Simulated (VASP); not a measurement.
# TiS2 (Fd-3m) in VASP: single point with PBE+D3(BJ)

Aim: the single point of TiS2 with PBE+D3(BJ).

All numbers are computed with VASP 6.6.1; they aren't measurements. Logs are shortened: lines on timing, memory, paths and dates and some standing lists are left out, and cuts for length are marked.

### Step 1. The cell of the first run

It takes space group Fd-3m (No. 227, cubic). Conventional cell: a = 9.610 Å, b = 9.610 Å, c = 9.610 Å, α = 90.00°, β = 90.00°, γ = 90.00°. Around Ti (site symmetry -3m) lie 6 S at 2.41 Å. S (site symmetry 3m) is surrounded by 3 Ti at 2.41 Å.

Measurements of this composition are mostly on another form, of space group No. 164.

### Step 2. Single point, PBE+D3(BJ) (relaxed again under DFT PBE+D3(BJ), scalar-relativistic, plane waves, PAW)

INCAR reads:

```
SYSTEM = TiS2
PREC     = Accurate       ! precision mode
ENCUT    = 520            ! plane-wave cutoff, eV
EDIFF    = 1E-6           ! SCF threshold, eV
ISMEAR   = 0              ! smearing method
SIGMA    = 0.1            ! smearing width, eV
LREAL    = .FALSE.        ! projectors in reciprocal space
LASPH    = .TRUE.         ! aspherical terms in the spheres
NELM     = 100            ! most SCF steps
ALGO     = Fast           ! electronic algorithm
ISIF     = 2              ! what is computed and relaxed
LWAVE    = .FALSE.        ! write WAVECAR
LCHARG   = .FALSE.        ! write CHGCAR
GGA      = PE             ! functional
IVDW     = 12             ! dispersion correction
NBANDS   = 60             ! bands
```

KPOINTS reads:

```
Automatic mesh
0
G
  6 6 6
  0 0 0
```

POSCAR reads:

```
TiS2
1.0
    0.0000000000      4.8049773448      4.8049773448
    4.8049773448      0.0000000000      4.8049773448
    4.8049773448      4.8049773448      0.0000000000
Ti S
4 8
Direct
    0.1250000000      0.1250000000      0.6250000000
    0.1250000000      0.6250000000      0.1250000000
    0.6250000000      0.1250000000      0.1250000000
    0.1250000000      0.1250000000      0.1250000000
    0.3759046681      0.3759046681      0.3759046681
    0.3777140044      0.8740953319      0.8740953319
    0.8740953319      0.8740953319      0.3777140044
    0.8740953319      0.3777140044      0.8740953319
    0.8740953319      0.8740953319      0.8740953319
    0.8722859956      0.3759046681      0.3759046681
    0.3759046681      0.8722859956      0.3759046681
    0.3759046681      0.3759046681      0.8722859956
```

Potentials or basis: VASP PAW PBE potentials, release 64 (Ti_sv, S).

Started as:

```
> cat potpaw_PBE.64/Ti_sv/POTCAR potpaw_PBE.64/S/POTCAR > POTCAR
> mpirun -np 1 vasp_std > vasp.out
```

OUTCAR:

```text
SYSTEM = TiS2
   PREC = Accurate
   ENCUT = 520
   EDIFF = 1E-6
   ISMEAR = 0
   LREAL = .FALSE.
   LASPH = .TRUE.
   NELM = 100
   ISIF = 2
   GGA = PE
   IVDW = 12
 IVDW          = 12

 ion  position               nearest neighbor table
   1  0.125  0.125  0.625-   5 2.41   9 2.41   8 2.41   6 2.41  10 2.41  11 2.41
   2  0.125  0.625  0.125-   5 2.41   9 2.41   7 2.41   6 2.41  10 2.41  12 2.41
   3  0.625  0.125  0.125-   5 2.41   9 2.41   8 2.41   7 2.41  11 2.41  12 2.41
   4  0.125  0.125  0.125-   6 2.41   7 2.41   8 2.41  10 2.41  11 2.41  12 2.41
   5  0.376  0.376  0.376-   1 2.41   2 2.41   3 2.41
   6  0.378  0.874  0.874-   4 2.41   2 2.41   1 2.41
   7  0.874  0.874  0.378-   4 2.41   3 2.41   2 2.41
   8  0.874  0.378  0.874-   4 2.41   3 2.41   1 2.41
   9  0.874  0.874  0.874-   1 2.41   2 2.41   3 2.41
  10  0.872  0.376  0.376-   4 2.41   2 2.41   1 2.41
  11  0.376  0.872  0.376-   4 2.41   3 2.41   1 2.41
  12  0.376  0.376  0.872-   4 2.41   3 2.41   2 2.41

  LATTYP: Found a face centered cubic cell.
 ALAT       =     9.6099546896

  Lattice vectors:

 A1 = (   0.0000000000,   4.8049773448,   4.8049773448)
 A2 = (   4.8049773448,   0.0000000000,   4.8049773448)
 A3 = (   4.8049773448,   4.8049773448,   0.0000000000)

Analysis of symmetry for initial positions (statically):
=====================================================================
 Subroutine PRICEL returns:
 Original cell was already a primitive cell.

 Routine SETGRP: Setting up the symmetry group for a
 face centered cubic supercell.

 Subroutine GETGRP returns: Found 48 space group operations
 (whereof 24 operations were pure point group operations)
 out of a pool of 48 trial point group operations.

The static configuration has the point symmetry T_d .
 The point group associated with its full space group is O_h .

Analysis of symmetry for dynamics (positions and initial velocities):
=====================================================================
 Subroutine PRICEL returns:
 Original cell was already a primitive cell.

 Routine SETGRP: Setting up the symmetry group for a
 face centered cubic supercell.

 Subroutine GETGRP returns: Found 48 space group operations
 (whereof 24 operations were pure point group operations)
 out of a pool of 48 trial point group operations.

The dynamic configuration has the point symmetry T_d .
 The point group associated with its full space group is O_h .

 Subroutine INISYM returns: Found 48 space group operations
 (whereof 24 operations are pure point group operations),
 and found     1 'primitive' translations

----------------------------------------------------------------------------------------

                                     Primitive cell

  volume of cell :     221.8728

  direct lattice vectors                    reciprocal lattice vectors
     0.000000000  4.804977345  4.804977345    -0.104058763  0.104058763  0.104058763
     4.804977345  0.000000000  4.804977345     0.104058763 -0.104058763  0.104058763
     4.804977345  4.804977345  0.000000000     0.104058763  0.104058763 -0.104058763

  length of vectors
     6.795264128  6.795264128  6.795264128     0.180235065  0.180235065  0.180235065

  position of ions in fractional coordinates (direct lattice)
     0.125000000  0.125000000  0.625000000
     0.125000000  0.625000000  0.125000000
     0.625000000  0.125000000  0.125000000
     0.125000000  0.125000000  0.125000000
     0.375904668  0.375904668  0.375904668
     0.377714004  0.874095332  0.874095332
     0.874095332  0.874095332  0.377714004
     0.874095332  0.377714004  0.874095332
     0.874095332  0.874095332  0.874095332
     0.872285996  0.375904668  0.375904668
     0.375904668  0.872285996  0.375904668
     0.375904668  0.375904668  0.872285996

  ion indices of the primitive-cell ions
   primitive index   ion index
                 1           1
                 2           2
                 3           3
                 4           4
                 5           5
                 6           6
                 7           7
                 8           8
                 9           9
                10          10
                11          11
                12          12

----------------------------------------------------------------------------------------

 KPOINTS: Automatic mesh

Automatic generation of k-mesh.
 Grid dimensions read from file:
 generate k-points for:    6    6    6

 Generating k-lattice:

  Cartesian coordinates                     Fractional coordinates (reciprocal lattice)
    -0.017343127  0.017343127  0.017343127     0.166666667  0.000000000  0.000000000
     0.017343127 -0.017343127  0.017343127     0.000000000  0.166666667  0.000000000
     0.017343127  0.017343127 -0.017343127     0.000000000  0.000000000  0.166666667

  Length of vectors
     0.030039177  0.030039177  0.030039177

  Shift w.r.t. Gamma in fractional coordinates (k-lattice)
     0.000000000  0.000000000  0.000000000

 Subroutine IBZKPT returns following result:
 ===========================================

 Found     16 irreducible k-points:

 Following reciprocal coordinates:
            Coordinates               Weight
  0.000000  0.000000  0.000000      1.000000
  0.166667  0.000000  0.000000      8.000000
  0.333333  0.000000  0.000000      8.000000
  0.500000  0.000000  0.000000      4.000000
  0.166667  0.166667  0.000000      6.000000
  0.333333  0.166667  0.000000     24.000000
[... 8 lines left out ...]
 -0.333333  0.333333  0.166667     24.000000
 -0.333333  0.500000  0.166667     12.000000
   k-points           NKPTS =     16   k-points in BZ     NKDIM =     16   number of bands    NBANDS=     60
   number of dos      NEDOS =    301   number of ions     NIONS =     12
   total plane-waves  NPLWV = 157464
   dimension x,y,z NGX =    54 NGY =   54 NGZ =   54
   dimension x,y,z NGXF=   108 NGYF=  108 NGZF=  108
   ions per type =               4   8
   NGX,Y,Z   is equivalent  to a cutoff of  13.21, 13.21, 13.21 a.u.
   NGXF,Y,Z  is equivalent  to a cutoff of  26.42, 26.42, 26.42 a.u.
 SYSTEM =  TiS2
   PREC   = accura    normal or accurate (medium, high low for compatibility)
   ISTART =      0    job   : 0-new  1-cont  2-samecut
   ICHARG =      2    charge: 1-file 2-atom 10-const
   ISPIN  =      1    spin polarized calculation?
   LNONCOLLINEAR =      F non collinear calculations
   LSORBIT =      F    spin-orbit coupling
   LASPH  =      T    aspherical Exc in radial PAW
   ENCUT  =  520.0 eV  38.22 Ry    6.18 a.u.  12.63 12.63 12.63*2*pi/ulx,y,z
   NELM   =    100;   NELMIN=  2; NELMDL= -5     # of ELM steps
   EDIFF  = 0.1E-05   stopping-criterion for ELM
   LREAL  =      F    real-space projection
   EDIFFG = 0.1E-04   stopping-criterion for IOM
   NSW    =      0    number of steps for IOM
   IBRION =     -1    ionic relax: 0-MD 1-quasi-New 2-CG
   NFREE  =      0    steps in history (QN), initial steepest desc. (CG)
   ISIF   =      2    stress and relaxation
   ISYM   =      2    0-nonsym 1-usesym 2-fastsym
   POTIM  = 0.5000    time-step for ionic-motion
   TEBEG  =    0.0;   TEEND  =   0.0 temperature during run
   PSTRESS=    0.0 pullay stress
   NELECT =      96.0000    total number of electrons
   NUPDOWN=      -1.0000    fix difference up-down
   EMIN   =  10.00;   EMAX   =-10.00  energy-range for DOS
   EFERMI =   0.00;   METHOD = LEGACY
   ISMEAR =     0;   SIGMA  =   0.10  broadening in eV -4-tet -1-fermi 0-gaus
   EFERMI_NEDOS =   21; number of points for ismear=-14 and -15
   IALGO  =     68    algorithm
   IMIX   =      4    mixing-type and parameters
     AMIX     =   0.40;   BMIX     =  1.00
     AMIX_MAG =   1.60;   BMIX_MAG =  1.00
  volume/ion in A,a.u.               =      18.49       124.77
  Fermi-wavevector in a.u.,A,eV,Ry     =   1.238218  2.339893 20.860244  1.533185
  Thomas-Fermi vector in A             =   2.372753
   LORBIT       =      0    0 simple, 1 ext, 2 COOP (PROOUT), +10 PAW based schemes
   GGA     = PE    functional components
   LHFCALC =     F    Hartree Fock is set to
   AEXX    =    0.0000 exact exchange contribution
   IVDW    =    12    specifies the selected vdW correction
   LEPSILON=     F    determine dielectric tensor
   LRPA    =     F    only Hartree local field effects (RPA)
 non-spin polarized calculation
 RMM-DIIS sequential band-by-band and
 Gauss-broadening in eV      SIGMA  =   0.10
  energy-cutoff  :      520.00
  volume of cell :      221.87
 maximum number of plane-waves:      6002
 NGX is ok and might be reduce to    54
   NGX = 25   NGY = 25   NGZ = 25

 number of electron      95.9999994 magnetization

 Free energy of the ion-electron system (eV)
  ---------------------------------------------------
  ext. energy  EPLUGINS =         0.00000000
  ---------------------------------------------------
  free energy    TOTEN  =       -79.42298223 eV

  energy without entropy =      -79.42099570  energy(sigma->0) =      -79.42198896

 E-fermi :   5.7084     XC(G=0): -10.2669

 val. band max:        5.5428671589   @ k =   0.1667   0.1667   0.0000
 cond. band min:       5.7839929032   @ k =   0.1667   0.1667   0.0000
 fundamental gap:      0.2411257442
 Fermi energy:         5.7084406620

 k-point     1 :       0.0000    0.0000    0.0000
  band No.  band energies     occupation
      1     -51.7634      2.00000
      2     -51.7507      2.00000
      3     -51.7507      2.00000
      4     -51.7507      2.00000
      5     -28.1300      2.00000
      6     -28.0422      2.00000
[... 52 lines left out ...]
     59       7.7524      0.00000
     60       7.7524      0.00000

 k-point     2 :       0.1667    0.0000    0.0000
  band No.  band energies     occupation
      1     -51.7628      2.00000
      2     -51.7513      2.00000
      3     -51.7507      2.00000
      4     -51.7507      2.00000
      5     -28.1237      2.00000
      6     -28.0411      2.00000
[... 879 lines left out ...]
      4     -51.7507      2.00000
      5     -28.0698      2.00000
      6     -28.0698      2.00000
[... 52 lines left out ...]
     59       7.9044      0.00000
     60       8.3363      0.00000

------------------------ aborting loop because EDIFF is reached ----------------------------------------

 Edisp (eV)   -4.77230

 E8    (eV) :    -1.9324

  FORCE on cell =-STRESS in cart. coord.  units (eV):
  Direction    XX          YY          ZZ          XY          YZ          ZX
  --------------------------------------------------------------------------------------
  -------------------------------------------------------------------------------------
  Total      -0.07727    -0.07727    -0.07727     0.00000    -0.00000     0.00000
  in kB      -0.55799    -0.55799    -0.55799     0.00000    -0.00000     0.00000
  external pressure =       -0.56 kB  Pullay stress =        0.00 kB

 VOLUME and BASIS-vectors are now :
 -----------------------------------------------------------------------------
  energy-cutoff  :      520.00
  volume of cell :      221.87
      direct lattice vectors                 reciprocal lattice vectors
     0.000000000  4.804977345  4.804977345    -0.104058763  0.104058763  0.104058763
     4.804977345  0.000000000  4.804977345     0.104058763 -0.104058763  0.104058763
     4.804977345  4.804977345  0.000000000     0.104058763  0.104058763 -0.104058763

 POSITION                                       TOTAL-FORCE (eV/Angst)
 -----------------------------------------------------------------------------------
      3.60373      3.60373      1.20124        -0.000000     -0.000000      0.000000
      3.60373      1.20124      3.60373        -0.000000     -0.000000      0.000000
      1.20124      3.60373      3.60373        -0.000000     -0.000000     -0.000000
      1.20124      1.20124      1.20124        -0.000000     -0.000000     -0.000000
      3.61243      3.61243      3.61243         0.001457      0.001457      0.001457
      8.40002      6.01492      6.01492        -0.001457      0.001457      0.001457
      6.01492      6.01492      8.40002         0.001457      0.001457     -0.001457
      6.01492      8.40002      6.01492         0.001457     -0.001457      0.001457
      8.40002      8.40002      8.40002        -0.001457     -0.001457     -0.001457
      3.61243      5.99753      5.99753         0.001457     -0.001457     -0.001457
      5.99753      3.61243      5.99753        -0.001457      0.001457     -0.001457
      5.99753      5.99753      3.61243        -0.001457     -0.001457      0.001457
 -----------------------------------------------------------------------------------
    total drift:                                0.000000      0.000000      0.000000

  FREE ENERGIE OF THE ION-ELECTRON SYSTEM (eV)
  ---------------------------------------------------
  free  energy   TOTEN  =       -84.1952836798 eV

  energy  without entropy=      -84.1932971460  energy(sigma->0) =      -84.19429041
```

Wall time 12 min (1 thread of Intel Xeon 6975P-C (Granite Rapids), shared host); peak memory 0.47 GiB.

Results:

```
Free energy                : -84.1953 eV
Pressure                   : -0.1 GPa
Band gap on the k mesh     : none (metal or under the smearing width)
Dispersion energy per atom : -0.398 eV
```

Forces on the atoms (eV/Å):
```
Ti   0.000  0.000  0.000
Ti   0.000  0.000  0.000
Ti   0.000  0.000  0.000
Ti   0.000  0.000  0.000
S    0.001  0.001  0.001
S   -0.001  0.001  0.001
S    0.001  0.001 -0.001
S    0.001 -0.001  0.001
S   -0.001 -0.001 -0.001
S    0.001 -0.001 -0.001
S   -0.001  0.001 -0.001
S   -0.001 -0.001  0.001
```

Levels at points of the mesh, in eV from the Fermi level:
```csv
k point,band 46,band 47,band 48,band 49,band 50,band 51
"(0.00, 0.00, 0.00)",-0.34,-0.34,0.09,0.23,0.23,0.23
"(0.50, 0.00, 0.00)",-1.04,-0.43,-0.43,0.50,0.50,0.97
"(0.50, 0.50, 0.00)",-1.20,-0.92,-0.92,0.37,0.37,1.24
```

Caveat: pairwise dispersion overbinds metals, which lowers pressure and volume.
